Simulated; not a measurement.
**Convergence of ZrS$_{3}$ with the half-step-shifted k-point mesh**

All numbers below come from an electronic-structure code, DFT PBE, scalar-relativistic, plane waves, PAW.

```xyz
8
Lattice="5.1785 0.0000 0.0000 0.0000 3.6516 0.0000 -1.1882 0.0000 9.1208" Properties=species:S:1:pos:R:3 pbc="T T T"
Zr    0.7002    2.7387    5.9448
Zr    3.2901    0.9129    3.1760
S     4.3184    2.7387    1.6044
S    -0.3281    0.9129    7.5164
S     0.7004    0.9129    4.0789
S     3.2899    2.7387    5.0419
S     1.7315    0.9129    7.5138
S     2.2588    2.7387    1.6070
```

```
plane-wave cutoff : 420 eV
occupation rule   : Gaussian smearing, 0.02 eV
spin treatment    : unpolarised
```

The atoms are held and the half-step-shifted k-point mesh is swept. Energies are extrapolated to zero smearing and count from the reference run, 6×8×4 Γ-centred mesh, Gaussian smearing 0.02 eV. The cell isn't necessarily relaxed at this level. Pressure is positive in compression.

```csv
shifted mesh,ΔE (meV/atom),P (GPa),largest change of a force component (eV/Å),gap on mesh (eV),irreducible points
4×4×2,-4.14,0.89,0.012,1.887,8
4×6×2,-0.93,0.95,0.010,1.593,12
4×6×4,-0.91,0.95,0.010,1.565,24
```

Cost: 3 runs of about 0.35 core-minutes in all, on Intel Xeon Processor @ 2.70GHz (shared hosts).